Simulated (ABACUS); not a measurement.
The system is TiPt.

```
Pt Ti
1.0
     3.19200    0.00000    0.00000
     0.00000    3.19200    0.00000
     0.00000    0.00000    3.19200
Pt Ti
1 1
Direct
  0.00000 0.00000 0.00000
  0.50000 0.50000 0.50000
```

```yaml
Program: ABACUS 3.10.1
Task: single point
Functional: PBE
Potentials_or_basis: PseudoDojo NC SR 0.4.1 PBE standard
Cutoff: 1361 eV
Density_cutoff: 5442 eV
Basis: DZP LCAO (the cutoffs set its grid)
k_mesh: 8 × 8 × 8
Occupations: fermi-dirac, width 0.05 eV
Spin: no spin polarisation
```

On this cell: pressure -1.4 GPa; largest force zero by symmetry; band gap on the k mesh none (metal or under the smearing width).

The same run follows on a disturbed copy (atoms moved at random, drawn with an rms of 0.05 Å):

```
Pt Ti
1.0
     3.19200    0.00000    0.00000
     0.00000    3.19200    0.00000
     0.00000    0.00000    3.19200
Pt Ti
1 1
Direct
  0.99665 0.01319 0.99677
  0.48754 0.51089 0.48628
```

Q: What changes?

A: The energy (extrapolated to zero smearing) moves by +1.3 meV/atom; pressure -1.3 GPa; largest force 0.120 eV/Å; band gap on the k mesh none (metal or under the smearing width).

Forces in eV/Å, atoms in the order of the input:
```
Pt  -0.077 -0.019 -0.089
Ti   0.077  0.019  0.089
```

Caveats: the atomic orbitals were generated for these runs and aren't a published set; the basis of atomic orbitals isn't converged, which shifts pressures, moduli and gaps.

Cost: of two timed runs behind this (PBE single point; inputs of 2 atoms), the shorter needed 6.3 s of wall time and the longer 12 s, on 4 MPI ranks of AMD EPYC 7B13 (Zen 3). Launch command: `OMP_NUM_THREADS=1 mpirun -np 4 abacus > log`. The hosts were shared with other jobs, which can slow a run.
